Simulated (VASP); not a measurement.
Wanted: the native input for a VASP 6.6.1 run.

```
Task                   : relaxation of cell and atoms
Functional             : RPBE
Dispersion             : D3(BJ)
Potentials or basis    : VASP PAW PBE potentials, release 64 (In_d, As)
Cutoff                 : 600 eV
k mesh                 : 7 × 7 × 4
Occupations            : fermi-dirac, width 0.05 eV
Spin                   : no spin polarisation
Further INCAR settings : ALGO = Normal; EDIFF = 1e-07; IBRION = 2; EDIFFG = -0.01; NSW = 40; ISIF = 3
```

The structure of InAs lies in POSCAR:

```
InAs
1.0
    4.3113997005      0.0000000000      0.0000000000
   -2.1556998503      3.7337816665      0.0000000000
    0.0000000000      0.0000000000      7.0887855800
In As
2 2
Direct
    0.3333333333      0.6666666667      0.0005881400
    0.6666666667      0.3333333333      0.5005881400
    0.3333333333      0.6666666667      0.3749118600
    0.6666666667      0.3333333333      0.8749118600
```

Measurements of this composition are mostly on another form, of space group No. 216.

One way to write it, as run:

INCAR

```
SYSTEM = InAs
PREC = Accurate
ENCUT = 600
EDIFF = 1E-7
ISMEAR = -1
SIGMA = 0.05
LREAL = .FALSE.
LASPH = .TRUE.
NELM = 60
ALGO = Normal
ISIF = 3
LWAVE = .FALSE.
LCHARG = .FALSE.
GGA = RP
IVDW = 12
IBRION = 2
NSW = 40
EDIFFG = -0.01
```

KPOINTS

```
Automatic mesh
0
G
  7 7 4
  0 0 0
```

Potentials or basis: VASP PAW PBE potentials, release 64 (In_d, As).

Launch:

```bash
$ cat potpaw_PBE.64/In_d/POTCAR potpaw_PBE.64/As/POTCAR > POTCAR
$ mpirun -np 1 vasp_std > vasp.out
```

It gave:

| Item | Value |
| --- | --- |
| Relaxed volume | 25.72 Å³/atom |
| Relaxed cell | a = 4.173 Å, b = 4.173 Å, c = 6.823 Å, α = 90.00°, β = 90.00°, γ = 120.00° |
| Space group after relaxing (to 0.05 Å) | P6_3mc (No. 186) |
| Energy gained by relaxing | 54.2 meV/atom |
| Ionic steps | 8 |
| Pressure after relaxing | 0.0 GPa |
| Band gap on the k mesh | 0.38 eV, direct |
| Dispersion energy per atom | -1.640 eV |

Caveat: the PAW data sets were made with another functional, which shifts forces and pressure a little; spin-orbit coupling is left out, which moves the levels of the heavy elements.

It took 5.1 min on 1 thread of AMD EPYC 9R45 96-Core Processor (Zen 5) (shared host), peak memory 0.29 GiB.
